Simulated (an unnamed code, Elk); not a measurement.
# unnamed-code LAPW against Elk on BePd

```
CELL_PARAMETERS angstrom
2.81300 0.00000 0.00000
0.00000 2.81300 0.00000
0.00000 0.00000 2.81300
ATOMIC_POSITIONS crystal
Be 0.00000 0.00000 0.00000
Pd 0.50000 0.50000 0.50000
```

Atom numbers follow the list: Be1, Pd2.

The conventional cell has a = 2.813 Å, b = 2.813 Å, c = 2.813 Å, α = 90.00°, β = 90.00°, γ = 90.00°. Around Be (atom 1) lie 8 Pd at 2.44 Å. Pd (atom 2) has 8 Be at 2.44 Å as nearest neighbours.

The cell is COD entry 9008808, as deposited and not checked against the literature; nothing was relaxed.

Spin polarisation is left out, and whether a magnetic state lies lower isn't shown here.

Levels of theory: DFT, PBE, all-electron LAPW, scalar-relativistic (unnamed code); DFT, PBE, all-electron APW+lo, Dirac cores, scalar-relativistic bands (Elk 11.2.3 with local patches).

For LAPW: a Γ-centred 12×12×12 k mesh, Fermi–Dirac smearing of 0.08 eV, basis error target 1 meV/atom, no spin polarisation. Elk uses a Γ-centred 12×12×12 k mesh, Fermi–Dirac smearing of 0.0544 eV, R·Kmax = 8 on the mean sphere radius, lmax = 10.

Levels are in eV from the Fermi level of each run, named by the unnamed code's filling and matched by band index.

(1) Give the gap or its absence and band levels at some symmetry points as each program finds them.

(2) How closely do the listed levels (all under 8 eV) agree, and where least?

## Answers

(1) Gap: none: bands cross the Fermi level, a metal.
| quantity | unnamed code | Elk | difference |
| --- | --- | --- | --- |
| third level below zero at R (0.500, 0.500, 0.500) | -6.400 | -6.404 | -0.004 |
| highest filled level at R (0.500, 0.500, 0.500) | -1.223 | -1.225 | -0.002 |
| lowest empty level at R (0.500, 0.500, 0.500) | 4.673 | 4.751 | +0.078 |
| third empty level at R (0.500, 0.500, 0.500) | 5.636 | 5.669 | +0.033 |
| third level below zero at X (0.000, 0.500, 0.000) | -3.884 | -3.887 | -0.003 |
| highest filled level at X (0.000, 0.500, 0.000) | -0.021 | -0.024 | -0.003 |
| third level below zero at M (0.500, 0.500, 0.000) | -1.859 | -1.866 | -0.007 |
| highest filled level at M (0.500, 0.500, 0.000) | -1.296 | -1.299 | -0.003 |
| lowest empty level at M (0.500, 0.500, 0.000) | 5.503 | 5.515 | +0.012 |

(2) On average within 16 meV; the largest difference is 78 meV, for the lowest empty level at R (0.500, 0.500, 0.500). Mesh, smearing or basis can differ between the runs, so the differences give a measure of numerical error and don't rank the programs.

Wall times with 2 atoms in the input: unnamed code, 18 s, on one thread (processor not recorded). Time covers all that its run computed. The unnamed code was a development build.
